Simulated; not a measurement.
# MnRh (Pm-3m) under several functionals

Plane-wave DFT with scalar-relativistic PAW potentials. The same structure was relaxed (cell and atoms, symmetry kept) in separate runs at each level. Spin is collinear.

Q: How do the levels LDA, PBE, PBEsol compare?

A:
| level | cutoff (eV) | k mesh | V (Å³/atom) | a (Å) | B0 (GPa) | largest moment (μB) |
| --- | --- | --- | --- | --- | --- | --- |
| LDA | 420 | 14×14×14 | 12.888 | 2.954 | – | 3.21 |
| PBEsol | 420 | 14×14×14 | 13.334 | 2.988 | 206 | 3.35 |
| PBE | 420 | 14×14×14 | 13.945 | 3.033 | 182 | 3.46 |

The usual order of volumes, LDA < PBEsol < PBE, holds here (12.888, 13.334, 13.945 Å³/atom). As a rule LDA overbinds; PBEsol, built on the gradient expansion of slowly varying densities, lies between LDA and PBE; PBE's stronger gradient term for exchange weakens bonds. B0 goes from 206.4 to 182.3 GPa as the volume grows by 4.6 %; on one curve with B' = 4.8 the volume alone, B ∝ V^(−B'), would give 166.7 GPa, and the rest of the difference is the functional's own stiffness.

Only parallel moments were tried here.

Run times: 14 of the runs behind this (inputs of 2 atoms) took 9.5 to 43 s of wall time each (median 11 s), on one thread of Arm Neoverse V2 (where recorded). Some hosts were shared, so the times are rough. The program was a development build.
